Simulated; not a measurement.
Crystal: YN.

```
Y N
1.0
     0.00000    2.43850    2.43850
     2.43850    0.00000    2.43850
     2.43850    2.43850    0.00000
Y N
1 1
Direct
  0.00000 0.00000 0.00000
  0.50000 0.50000 0.50000
```

Base run:

```yaml
Program: an electronic-structure code
Functional: PBEsol
Potentials_or_basis: all-electron LAPW, scalar-relativistic
Cutoff: 246 eV (chosen from the basis error)
Basis_error_allowed: 0.001 eV/atom
k_mesh: 9 × 9 × 9
Occupations: fermi-dirac, width 0.05 eV
Spin: no spin polarisation
Hubbard_terms: Y d U = 8 eV
```

Its results: band gap on the k mesh 2.14 eV, indirect (least direct gap 2.64 eV); pressure 12.8 GPa.

**Question.** The run is repeated on the same cell with these changes: hubbard terms from Y d U = 8 eV to none. What comes out?

**Answer.** Band gap on the k mesh 0.16 eV, indirect (least direct gap 0.56 eV); pressure -2.1 GPa.

The U term pushes filled and empty states of the shell apart.

Caveats: an odd mesh through Γ misses points on the zone boundary, where band edges often lie; U is the effective U less J, on atomic orbitals that reach past the spheres (some runs).

Timing: of two timed runs behind this (inputs of 2 atoms), the shorter took 4.3 s of wall time and the longer 5.8 s, on one thread of Intel Xeon Platinum 8488C (Sapphire Rapids). The hosts were shared, and the program was a development build.
